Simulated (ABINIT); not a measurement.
Crystal: YZn.

```
Y Zn
1.0
     0.00000    2.96299    2.96299
     2.96299    0.00000    2.96299
     2.96299    2.96299    0.00000
Y Zn
1 1
Direct
  0.00000 0.00000 0.00000
  0.50000 0.50000 0.50000
```

The cell comes from a database or a generator and needn't be the stable form of this composition.

* Program: ABINIT 10.8.3 (patched build)
* Task: single point
* Functional: PBE
* Potentials or basis: JTH PAW PBE v2.0
* Cutoff: 599 eV
* k mesh: 8 × 8 × 8
* Occupations: fermi-dirac, width 0.05 eV
* Spin: no spin polarisation

On this cell: pressure -0.3 GPa; largest force zero by symmetry; band gap on the k mesh none (metal or under the smearing width).

The same run follows on a disturbed copy (atoms moved at random, drawn with an rms of 0.05 Å):

```
Y Zn
1.0
     0.00000    2.96299    2.96299
     2.96299    0.00000    2.96299
     2.96299    2.96299    0.00000
Y Zn
1 1
Direct
  0.00675 0.99076 0.00456
  0.51287 0.48906 0.49591
```

What changes?

The energy (extrapolated to zero smearing) moves by +0.9 meV/atom; pressure -0.3 GPa; largest force 0.106 eV/Å; band gap on the k mesh none (metal or under the smearing width).

Forces in eV/Å, atoms in the order of the input:
```
Y   -0.095 -0.024  0.041
Zn   0.095  0.024 -0.041
```

Cost: of two timed runs behind this (PBE single point; inputs of 2 atoms), the shorter needed 30 s of wall time and the longer 4.2 min, on one thread of Arm Neoverse V2. Launch command: `abinit run.abi > log 2>&1`. The hosts were shared, so the times are rough.
